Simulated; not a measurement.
CrAgS2:

```
CELL_PARAMETERS angstrom
1.74870 1.00961 6.82700
-1.74870 1.00961 6.82700
0.00000 -2.01922 6.82700
ATOMIC_POSITIONS crystal
Ag 0.84400 0.84400 0.84400
Cr 0.00000 0.00000 0.00000
S 0.26590 0.26590 0.26590
S 0.72870 0.72870 0.72870
```

Base run:

| Item | Value |
| --- | --- |
| Program | unnamed code |
| Functional | r2SCAN |
| Potentials or basis | built-in PAW |
| Cutoff | 500 eV (not typed: the program's choice for these potentials) |
| k mesh | 9 × 9 × 9 |
| Occupations | fermi-dirac, width 0.05 eV |
| Spin | collinear spin, ferromagnetic start |
| Starting moments | [0.0, 3.0, 0.0, 0.0] μB |

Its results: band gap on the k mesh 1.21 eV, indirect (least direct gap 1.47 eV); pressure 0.8 GPa; net moment 3.00 μB per cell; site moments Ag +0.00; Cr +2.75; S -0.03, -0.07 μB; largest force 0.411 eV/Å.

Q: The run is repeated on the same cell with these changes: functional from r2SCAN to PBEsol; cutoff from 500 eV (not typed: the program's choice for these potentials) to 420 eV (not typed: the program's choice for these potentials). What comes out?

A: Band gap on the k mesh 0.63 eV, indirect (least direct gap 0.78 eV); pressure -3.7 GPa; net moment 3.00 μB per cell; site moments Ag +0.01; Cr +2.66; S -0.02, -0.06 μB; largest force 0.574 eV/Å.

r2SCAN gives the wider gap, since meta-GGAs in the generalised Kohn-Sham scheme recover part of the derivative discontinuity.

Caveats: a cell with one magnetic atom can't hold antiferromagnetic order, which such compounds often take; the PAW data sets come from PBE, with cores solved anew for the run's functional, which leaves a small shift of forces and pressure; the magnetic or orbital state may not be the lowest (some runs); odd divisions of the mesh miss points on the zone boundary, where band edges often lie, so the gap on the mesh can be too wide (some runs).

Of two timed runs behind this (inputs of 4 atoms), the shorter needed 51 s of wall time and the longer 2.7 min, on 2 threads of Arm Neoverse V1. For example: PBEsol band structure, 51 s. Launch command: `dft run input.yaml --threads 2 --pin off --max-ram 5120MiB --backend cpu --events-out ev --progress --plain --runs-dir out`. The hosts were shared with other jobs. The program was a development build.
